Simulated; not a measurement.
## PbSe: energy above lowest point against volume scale

Results calculated with an electronic-structure code, not measured. Free energy against uniform scaling of the volume at fixed shape and fractions; periodic cell, basis, potentials, k mesh and filling as listed.

The cell before it is scaled or strained (space group Cmcm, No. 63):
```
CELL_PARAMETERS angstrom
2.15490 -6.13390 0.00000
2.15490 6.13390 0.00000
0.00000 0.00000 4.45050
ATOMIC_POSITIONS crystal
Pb 0.63176 0.36824 0.75000
Pb 0.36824 0.63176 0.25000
Se 0.86129 0.13871 0.75000
Se 0.13871 0.86129 0.25000
```

Settings of every row: functional PBEsol; dispersion none; potentials PAW; wave cutoff 500 eV; density cutoff 2000 eV; k mesh 6x6x4; k shift 0x0x0; occupations fixed; smearing width 0 eV; spin none; SCF threshold exponent -9.

Limits: no spin-orbit coupling, which can matter with elements this heavy; the cell comes from a prototype or a list of computed structures and needn't be the stable phase.

```csv
row,volume scale,V (Å³/atom),energy above lowest point (meV/atom)
1,0.92,27.06,9.3
2,0.9467,27.845,0.8
3,0.9733,28.628,0
4,1,29.413,5.9
5,1.0267,30.199,17.4
6,1.0533,30.981,33.9
7,1.08,31.766,?
```

Question: what energy above lowest point should row 7 give?

Worked fit of energy above lowest point. Take u = (V_r/V)^(2/3) − 1 with V_r = 29.02 Å³ an atom, which is twice the finite (Eulerian) strain; such expansions in the strain, on which the Birch-Murnaghan equation of state is built, carry the rest volume and the bulk modulus. The shown rows have u = 0.04772, 0.02794, 0.00911, -0.00893, -0.0262, -0.04266. Least squares give energy above lowest point = 2.15 − 322.8 × u + 9888 × u² meV/atom; a straight line predicts inner rows, each left out in turn, worse (root mean square 7.8 against 0.075 meV/atom). The rows lie off it by 0.0, 0.0, 0.0, 0.1, 0.0, 0.0. Its lowest point lies at u = 0.0163, or V = 28.32 Å³ an atom, and the curvature there gives the bulk modulus at fixed shape and fractions, B = (4/9)(1 + u)² E″(u)/V = 51.4 GPa. Letting shape and atoms relax would as a rule lower it, by much in layered, chain or molecular crystals. The withheld row has u = -0.05849, so the fit gives 2.15 − 322.8 × (-0.05849) + 9888 × (-0.05849)² = 54.9 meV/atom.

The calculation gave 54.6 meV/atom. The fit lies 0.3 meV/atom (0.55 % of the column's range) above it; its largest miss of a shown row is 0.1 meV/atom. This row lies beyond the range of the fit.

Timing: 7 timed runs behind this (inputs of 4 atoms) took 14 to 17 s of wall time each (median 15 s), on one thread of Arm Neoverse N1. The hosts were shared, so the times are rough. The program was a development build.
